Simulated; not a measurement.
**Candidate structures of Sc**

The calculation used DFT, r2SCAN, all-electron LAPW, scalar-relativistic.

Each cell is taken as listed (from a database or a relaxation; residual pressures are under 0.6 GPa and forces under 0.08 eV/Å), on meshes of about 0.2 Å⁻¹ spacing; energies are extrapolated to zero smearing, with no zero-point or thermal terms. Other structures, the observed one among them, may be missing from this set and lie lower. No run is spin-polarised.

Task: Order the structures by energy per atom, lowest first, and give the differences.
A.
Space group Im-3m (No. 229). a = 3.677 Å, b = 3.677 Å, c = 3.677 Å, α = 90.00°, β = 90.00°, γ = 90.00°
| atom | site | symmetry | x | y | z |
| --- | --- | --- | --- | --- | --- |
| Sc | 2a | m-3m | 0.0000 | 0.0000 | 0.0000 |
(bcc type, relaxed by us; 13×13×13 mesh on the primitive cell, smearing 0.05 eV, P = 0.5 GPa)
B.
```
Sc
1.0
     3.30880    0.00000    0.00000
    -1.65440    2.86550    0.00000
     0.00000    0.00000    5.26800
Sc
2
Direct
  0.33333 0.66667 0.25000
  0.66667 0.33333 0.75000
```
(COD 9011704, reported; 13×13×7 mesh on the primitive cell, smearing 0.03 eV, P = -0.1 GPa)

Result: B (0 meV/atom), A (75 meV/atom).

Timing: of two timed runs behind this, the shorter needed 5.4 s of wall time and the longer 16 s, on one thread (processor not recorded). The program was a development build.
